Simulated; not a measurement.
CrCl₃: experiment and calculation

**The experiment to reproduce.**

From “Magnetic Behavior and Spin-Lattice Coupling in Cleavable, van der Waals Layered CrCl3 Crystals”, 2017, arxiv:1706.01796, for a bulk crystal of CrCl3 at 225 K: lattice constant a 5.942 Å; lattice constant c 17.333 Å.

The runs below are set against these values where they give the same quantity.

The calculation used an electronic-structure code, DFT PBE+D3(BJ), scalar-relativistic, plane waves, PAW.

Cutoff 420 eV; k points 6×6×6 on the computed 8-atom cell (Γ-centred); Gaussian smearing, width 0.02 eV; collinear spin from starting moments 2.9 2.9 0 0 0 0 0 0 μB.

Relaxed structure, symmetry kept:

```xyz
8
Lattice="2.9770 1.7188 5.7428 -2.9770 1.7188 5.7428 0.0000 -3.4375 5.7428" Properties=species:S:1:pos:R:3 pbc="T T T"
Cr    0.0000    0.0000    5.7454
Cr    0.0000    0.0000   11.4830
Cl    1.9280   -0.1040    7.0737
Cl    1.0541    1.6177   10.1547
Cl   -1.0541   -1.6177    7.0737
Cl    0.8739   -1.7217   10.1547
Cl   -1.9280    0.1040   10.1547
Cl   -0.8739    1.7217    7.0737
```

| Item | Value |
| --- | --- |
| Space group | R-3 (No. 148) |
| Volume per atom | 148.7 bohr³ |
| Kohn–Sham band gap | 1.70 eV, indirect from L to (0.094, 0.375, -0.417) (the valley at (-0.441, 0.000, -0.559) lies within 0.03 eV, so the order isn't resolved) |
| Löwdin character of the top 1 eV of the valence band | Cr 3d 70 %, Cl 3p 29 % |
| Löwdin character of the lowest 1 eV of the conduction band | Cr 3d 76 %, Cl 3p 20 % (semilocal functionals without a Hubbard U place empty 3d levels too low) |
| Electron masses at the edge by Cartesian direction of the computed cell, whose vectors are (2.977, 1.719, 5.743), (-2.977, 1.719, 5.743), (0.000, -3.438, 5.743) Å (m_e; degenerate bands sorted by energy; no spin-orbit coupling) | x: 3.9; y: 2.6; z: 2.0 |
| Hole masses at the edge by Cartesian direction of the computed cell, whose vectors are (2.977, 1.719, 5.743), (-2.977, 1.719, 5.743), (0.000, -3.438, 5.743) Å (m_e; degenerate bands sorted by energy; no spin-orbit coupling) | x: 1.9; y: 2.9; z: 6.0 |
| Electronic dielectric constant xx, yy, zz of the computed cell, whose vectors are (2.977, 1.719, 5.743), (-2.977, 1.719, 5.743), (0.000, -3.438, 5.743) Å (independent particles) | 5.5, 5.5, 4.9 |
| Bader charges (e) | Cr (2 in the cell) 1.52, Cl (6 in the cell) -0.51 |
| Total moment | 6.00 μB per cell |
| Site moments (μB; atoms counted from 1 over the whole cell) | Cr (atom 1) 2.64, Cr (atom 2) 2.64 |

Only this magnetic start was tried.

A measured lattice constant a of CrCl3 is 5.942 Å (225 K; quoted in the paper above); the calculated 5.954 Å misses it by +0.2 %. Measured lattice constant c of CrCl3: 17.333 Å (225 K; quoted in the paper above). This calculation gives 17.228 Å (-0.6 %). The calculation is for 0 K without zero-point motion. The calculated magnetic order may not be the real one, and cell, gap and energy hang on it, so these differences aren't the functional's alone.

Cost: 12 runs of about 45 core-minutes in all, on Arm Neoverse V2 (shared hosts).